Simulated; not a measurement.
Pressure coefficients of AgI

```cif
data_structure
_symmetry_space_group_name_H-M 'P 1'
_symmetry_Int_Tables_number 1
_cell_length_a 4.5800
_cell_length_b 4.5800
_cell_length_c 6.0000
_cell_angle_alpha 90.000
_cell_angle_beta 90.000
_cell_angle_gamma 90.000
_cell_volume 125.86
loop_
_atom_site_label
_atom_site_type_symbol
_atom_site_fract_x
_atom_site_fract_y
_atom_site_fract_z
_atom_site_occupancy
Ag1 Ag 0.00000 0.00000 0.00000 1
Ag2 Ag 0.50000 0.50000 0.00000 1
I1 I 0.50000 0.00000 0.30000 1
I2 I 0.00000 0.50000 0.70000 1
```

The runs use the primitive cell with vectors (4.580, 0.000, 0.000), (0.000, 4.580, 0.000), (0.000, 0.000, 6.000) Å, to which the k mesh refers.

The geometry is COD entry 1509387, unchecked; take it as a test cell.

No spin–orbit coupling, which matters for the heavy atoms here.

Theory: DFT, LDA, all-electron LAPW, scalar-relativistic.

Numerical set-up: a Γ-centred 6×6×5 k mesh, Fermi–Dirac smearing of 0.02 eV, basis error target 1 meV/atom, no spin polarisation.

The cell is scaled evenly with fractional coordinates held. Semilocal gaps are too small, but their slopes usually carry over better; a slope of a few tenths of an eV per unit of ln V is near zero and can change sign within a few per cent of volume.

```json
{"V/V(cell)": "0.9400", "P (GPa)": "-2.02", "gap on the k mesh (eV)": "1.047"}
{"V/V(cell)": "0.9600", "P (GPa)": "-2.79", "gap on the k mesh (eV)": "1.053"}
{"V/V(cell)": "0.9800", "P (GPa)": "-3.45", "gap on the k mesh (eV)": "1.060"}
{"V/V(cell)": "0.9900", "P (GPa)": "-3.75", "gap on the k mesh (eV)": "1.063"}
{"V/V(cell)": "1.0000", "P (GPa)": "-4.03", "gap on the k mesh (eV)": "1.066"}
{"V/V(cell)": "1.0100", "P (GPa)": "-4.28", "gap on the k mesh (eV)": "1.070"}
{"V/V(cell)": "1.0200", "P (GPa)": "-4.52", "gap on the k mesh (eV)": "1.073"}
{"V/V(cell)": "1.0400", "P (GPa)": "-4.95", "gap on the k mesh (eV)": "1.080"}
```

(1) From the rows at 0.9900 and 1.0100, what is the bulk modulus at the cell's volume?

(2) What are the gap's volume deformation potential and pressure coefficient?

(3) Predict the row at V/V(cell) = 1.0600. How far is a linear estimate of P off?

## Answers

(1) B = −ΔP/Δln V = −[(-4.28) − (-3.75)]/0.02000 = 26.5 GPa. This is the modulus at -4.03 GPa, not at zero pressure.

(2) dEg/dln V = (1.070 − 1.063)/0.02000 = 0.35 eV, and dEg/dP = −(dEg/dln V)/B = -13 meV/GPa: pressure narrows the gap.

(3) P = -5.31 GPa, gap 1.087 eV. The linear estimate P(cell) − B ln(V/V(cell)) = -5.57 GPa misses by 0.26 GPa, since the modulus falls on expansion.

Time and hardware: 9 timed runs behind this (inputs of 4 atoms) took 49 s to 1.9 min of wall time each (median 53 s), on one thread of Arm Neoverse V1 or Intel Xeon Platinum 8259CL (Skylake/Cascade Lake). Launch command: `dft run input.yaml --threads 1 --pin off --max-ram 4096MiB --backend cpu --events-out ev --progress --plain --runs-dir out`. The hosts were shared with other jobs. The program was a development build.
